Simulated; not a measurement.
# Cr3Os: one candidate structure, part 2 of 2

Where does Cr3Os go from the start given, structure reported for this formula (Pm-3n, No. 223)?

DFT PBE, scalar-relativistic, plane waves, PAW. The steps go on from the part before.

### 4 Full relaxation

Contents of input.yaml:

```yaml
crystal:
  lattice:
    - [4.6450896402, 0.0, 0.0]
    - [0.0, 4.6450896402, 0.0]
    - [0.0, 0.0, 4.6450896402]
  atoms:
    - { symbol: Cr, position: [0.25, 0.0, 0.5] }
    - { symbol: Cr, position: [0.5, 0.75, 0.0] }
    - { symbol: Cr, position: [0.75, 0.0, 0.5] }
    - { symbol: Cr, position: [0.5, 0.25, 0.0] }
    - { symbol: Cr, position: [0.0, 0.5, 0.75] }
    - { symbol: Cr, position: [0.0, 0.5, 0.25] }
    - { symbol: Os, position: [0.0, 0.0, 0.0] }
    - { symbol: Os, position: [0.5, 0.5, 0.5] }
basis:
  ecutwfc: 420
kpoints:
  mp_grid: { grid: [8, 8, 8] }
hamiltonian:
  xc: pbe
scf:
  occupations: { method: gaussian, width: 0.1 }
output:
  forces: true
  stress: true
  eigenvalues: true
relax:
  adjacent_minimum: "off"
  f_tol: 0.01
  max_steps: 80
  cell: { stress_tol: 0.05 }
```

On the command line:

```console
$ dft run input.yaml --threads 1 --pin off --max-ram 2560MiB --backend cpu --events-out ev --progress --plain --runs-dir out
```

What it wrote (excerpt; [...] marks lines left out):

```text
Warning: RAYON_NUM_THREADS=1 ignored (pool sized by the plan → 1); use --threads N
[...]
Pseudopotentials: kind: paw
Pseudopotential: Cr, paw, valence charge 14, recommended cutoff 420 eV (normal), Cr.paw
Pseudopotential: Os, paw, valence charge 16, recommended cutoff 420 eV (normal), Os.paw
Functional definition: PBE
[...]
Crystal: 8 atoms, lattice volume = 100.226 Å³
Basis set: ecut = 420 eV, 1935 PW (Γ), exchange–correlation on 64×64×64 points (8 copies of the dense FFT grid, shifted against one another)
Bands: 70, of which v1, the nominal top of the filled ones, is band 58 counted from 1 (57 counted from 0)
Symmetry: 48 space group operations
Space group: Pm-3n (ITA 223), of the structure as read, at distance tolerance 4.6e-5 Å
k-points: 35 of 512
[...]
SCF iter   1: F=—  HF=-43035.380586 eV  |F-HF|=—  |Δ(HF+E_count)|=         —  Δρ=3.66e-3  dr2=3.86e-3  ethr=1.77e-3  ⟨swp⟩=4.1  Hψ=7378  notcnv=0
[...]
--- Band table (eV; the first three rows and the last of 35) ---
[...]
--- Relaxed structure (3 steps of the walk, 3 accepted, 1 SCFs on fresh bases) ---
  F+E_penalty+E_count = -43035.38306835 eV   max|allowed force component| = 6.693e-17 eV/Å   (the final SCF, on the basis selected at the relaxed cell)
  cell:  # Å, volume = 100.0501 Å³
    - [4.642364496220364, 2.858802261199803e-35, 4.4135894558874153e-35]
    - [2.0563314510384549e-35, 4.642364496220364, 0.0]
    - [2.0061770254033702e-35, 0.0, 4.642364496220364]
  atoms:
    - { symbol: Cr, position: [0.25, 1.4171456041742568e-35, 0.5] }
    - { symbol: Cr, position: [0.5, 0.7500000000000001, 3.981504316489574e-37] }
    - { symbol: Cr, position: [0.7500000000000001, -4.399899685341026e-36, 0.5] }
    - { symbol: Cr, position: [0.5, 0.25, -3.5766055724397924e-37] }
    - { symbol: Cr, position: [-6.748312400829743e-38, 0.5, 0.7500000000000001] }
    - { symbol: Cr, position: [-6.748312400829759e-38, 0.5, 0.25] }
    - { symbol: Os, position: [3.0637338299767275e-36, 1.6465882258024695e-36, 6.1409642847551125e-37] }
    - { symbol: Os, position: [0.5, 0.5, 0.5] }
```

Wall time 80 s (1 thread of Intel Xeon Platinum 8259CL at 2.50GHz (Skylake/Cascade Lake), shared host); peak memory 0.56 GiB.

Step by step:

```
step  energy from step 1 (eV/cell)  largest force component (eV/Å)  pressure (GPa)  volume (Å³)
   1                        0.0000                          0.0000           -0.50       100.23
   2                       -0.0004                          0.0000            0.14       100.00
   3                       -0.0004                          0.0000            0.00       100.05
   4                       -0.0003                          0.0000            0.00       100.05
```

Step 1 is the start. Step 4 repeats the geometry before it on a plane-wave basis chosen anew for that cell, so its energy need not be comparable with the rows above.

|  | before | after | change |
| --- | --- | --- | --- |
| a (Å) | 4.645 | 4.642 | -0.1 % |
| b (Å) | 4.645 | 4.642 | -0.1 % |
| c (Å) | 4.645 | 4.642 | -0.1 % |
| volume (Å³/atom) | 12.53 | 12.51 | -0.2 % |
| shortest distance (Å) | 2.323 | 2.321 | -0.1 % |
| space group (0.01 Å) | Pm-3n | Pm-3n | same |

The run keeps the 48 symmetry operations of the start, so it could not have lowered the symmetry.

### 5 Results

This closing draws on all 2 parts. Changes of volume or cell count from the first structure of part 1.

Formation energies count from the elements, computed with the same settings in runs not shown here.

```
                          quantity                                                                      value
                              cell  a = 4.642 Å, b = 4.642 Å, c = 4.642 Å, α = 90.00°, β = 90.00°, γ = 90.00°
                       space group                                                            Pm-3n (No. 223)
                            volume                                                              12.51 Å³/atom
                   gap on the mesh                                                               none (metal)
formation energy from the elements                                                             +0.030 eV/atom
```

**Reading.** The space group stayed Pm-3n, and from the first guess the volume went from 12.79 to 12.51 Å³/atom. The formation energy of +0.03 eV/atom is positive, so the elements lie lower than this structure; another structure of the compound can lie lower. The runs treat Os without spin-orbit coupling. A spin-polarised run here lost its starting moments, which speaks against magnetism, though one start doesn't rule it out.
